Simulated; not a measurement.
Crystal: Cu3N.

```
CELL_PARAMETERS angstrom
3.80700 0.00000 0.00000
0.00000 3.80700 0.00000
0.00000 0.00000 3.80700
ATOMIC_POSITIONS crystal
Cu 0.00000 0.00000 0.50000
Cu 0.00000 0.50000 0.00000
Cu 0.50000 0.00000 0.00000
N 0.00000 0.00000 0.00000
```

Base run:

| Property | Result |
| --- | --- |
| Program | unnamed code |
| Functional | PBE |
| Potentials or basis | built-in PAW |
| Cutoff | 420 eV (not typed: the program's choice for these potentials) |
| k mesh | 7 × 7 × 7 |
| Occupations | gaussian, width 0.05 eV |
| Spin | no spin polarisation |

Its results: band gap on the k mesh 0.97 eV, indirect (least direct gap 1.35 eV); pressure 1.8 GPa.

**Question.** The run is repeated on the same cell with these changes: functional from PBE to RPBE. What comes out?

**Answer.** Band gap on the k mesh 0.97 eV, indirect (least direct gap 1.36 eV); pressure 5.7 GPa.

RPBE binds less tightly than PBE, so the same cell stands under more pressure.

Caveats: odd divisions of the mesh miss points on the zone boundary, where band edges often lie, so the gap on the mesh can be too wide; the PAW data sets come from PBE, with cores solved anew for the run's functional, which leaves a small shift of forces and pressure (some runs).

A k mesh can miss the band edges.

Wall-clock times with 4 atoms in the input: PBE single point, 3 s; RPBE single point, 3 s. They ran on 2 threads of Intel Xeon at 2.5 GHz (Skylake/Cascade Lake). Launch command: `dft run input.yaml --threads 2 --pin off --max-ram 5632MiB --backend cpu --events-out ev --progress --plain --runs-dir out`. Each time covers all that its run computed. The hosts were shared, and the program was a development build.
